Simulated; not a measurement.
Cd2SeS under compression: one row to predict

It was relaxed at this level from a Materials Project cell.

Theory: DFT PBE, scalar-relativistic, plane waves, PAW. Cutoff 420 eV, Γ-centred 6×6×4 mesh (4-atom cell), Gaussian smearing of 0.02 eV, no spin polarisation.

```
Cd Se S
1.0
     4.28750    0.00000    0.00000
    -2.14375    3.71309    0.00000
     0.00000    0.00000    6.99691
Cd Se S
2 1 1
Direct
  0.00000 0.00000 0.48918
  0.33333 0.66667 0.01047
  0.33333 0.66667 0.62635
  0.00000 0.00000 0.12199
```

The cell was set to several volumes, with shape and atoms relaxed at each where symmetry leaves them free. Pressure is positive in compression, and energies count from the lowest row.

| row | V (Å³/atom) | P (GPa) | ΔE (meV/atom) | gap on mesh (eV) |
| --- | --- | --- | --- | --- |
| 1 | 24.506 | 8.31 | 77.0 | 0.93 |
| 2 | 25.341 | ? | ? | ? |
| 3 | 26.177 | 3.46 | 17.0 | 0.81 |
| 4 | 27.012 | 1.59 | 4.0 | 0.74 |
| 5 | 27.848 | 0.00 | 0.0 | 0.68 |
| 6 | 28.683 | -1.33 | 3.6 | 0.62 |
| 7 | 29.518 | -2.47 | 13.6 | 0.56 |
| 8 | 30.632 | -3.70 | 35.2 | 0.48 |

Problem. Find B = −V·ΔP/ΔV from rows 4 and 6 and from rows 1 and 3, and from the two its slope B′ and its value B0 at zero pressure.

Solution. Rows 4 and 6 give −(27.012 + 28.683)/2 × (-1.33 − (1.59))/(28.683 − 27.012) = 48.7 GPa at a mean pressure of 0.13 GPa. Rows 1 and 3 give −(24.506 + 26.177)/2 × (3.46 − (8.31))/(26.177 − 24.506) = 73.6 GPa at a mean pressure of 5.88 GPa. So B′ = (73.6 − 48.7)/(5.88 − (0.13)) = 4.33 and B0 = 48.7 − 4.33 × (0.13) = 48.1 GPa. A third-order Birch–Murnaghan fit to all the energies gives B0 = 48.4 GPa and B′ = 4.6.

Problem. Estimate the pressure and energy of row 2.

Solution. From row 5, V0 = 27.848 × (1 + (0.00)/48.1) = 27.848 Å³/atom. Murnaghan's form P = (B0/B′)·[(V0/V)^B′ − 1] gives (48.1/4.33) × [(27.848/25.341)^4.33 − 1] = 5.60 GPa; the computed pressure is 5.68 GPa, so the estimate is off by -0.08 GPa. The work of compression from row 3, with the mean of the two pressures, gives ΔE = 17.0 + (5.60 + 3.46)/2 × (26.177 − 25.341)/160.2 × 1000 = 40.6 meV/atom (1 eV/Å³ = 160.2 GPa); the computed value is 40.7 meV/atom.

Problem. Fit the gap against pressure through the other rows and estimate it at the computed pressure of row 2.

Solution. Over the 7 rows the mean pressure is 0.8371 GPa and the mean gap is 0.689 eV. The sums of products of deviations are S_xx = 100.2 and S_xy = 3.689, so the slope is 3.689/100.2 = 0.03682 (r = 0.98, rms misfit 0.03 eV). At 5.68 GPa the line gives 0.689 + (0.03682) × (5.68 − 0.8371) = 0.87 eV. The computed value is 0.87 eV, so the line is off by 0.00 eV, no more than the largest miss among the fitted rows (0.04 eV).

Kohn–Sham gaps at this level usually fall short of measured ones. All volumes keep the k mesh of the relaxed cell. A later test with randomly moved atoms came back to the same energy, though modes that don't fit the test's cell weren't probed.

Wall time of the runs with 4 atoms in the input, where recorded: PBE fixed-volume relaxation (7 runs), 14 to 19 s each; PBE cell relaxation, 21 s. They ran on one thread of Intel Xeon 6975P-C (Granite Rapids). Launch command: `dft run input.yaml --threads 1 --pin off --max-ram 2560MiB --backend cpu --events-out ev --progress --plain --runs-dir out`. This isn't a like-for-like benchmark. The hosts were shared, so the times are rough. The program was a development build.
